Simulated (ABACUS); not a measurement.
# NiPt: equation of state with LDA

The system is NiPt.

```
Pt Ni
1.0
     2.70994    0.00000    0.00000
     0.00000    2.70994    0.00000
     0.00000    0.00000    3.57832
Pt Ni
1 1
Direct
  0.00000 0.00000 0.00000
  0.50000 0.50000 0.50000
```

The cell comes from a database or a generator and needn't be the stable form of this composition.

```json
{"Program": "ABACUS 3.10.1", "Task": "equation of state", "Functional": "LDA", "Potentials or basis": "SG15 ONCV 1.2 PBE", "Cutoff": "1333 eV", "Density cutoff": "5333 eV", "Basis": "plane waves", "k mesh": "7 × 7 × 6", "Occupations": "fermi-dirac, width 0.05 eV", "Spin": "collinear spin, ferromagnetic start", "Starting moments": "[0.0, 1.0] μB"}
```

```
Equilibrium volume                        : 12.46 Å³/atom
Bulk modulus at fixed shape and positions : 277 GPa
Pressure derivative of the bulk modulus   : 5.1 (rough: it moves with the points fitted)
```

Energy against volume, from the lowest point:
```csv
volume (Å³/atom),energy (meV/atom)
12.351,0.00
12.876,10.14
13.402,51.84
13.928,117.96
```

All runs of the series together: 100 s on 4 threads of Intel(R) Xeon(R) 6975P-C (Granite Rapids), with other jobs on the host.

Caveat: the cell was scaled at fixed shape and fractional positions, which overstates the stiffness of a crystal with free parameters, most of all of layers and chains; the potentials were made for another functional, which shifts forces and pressure. The run has no spin-orbit coupling, so splittings on Pt are missing.
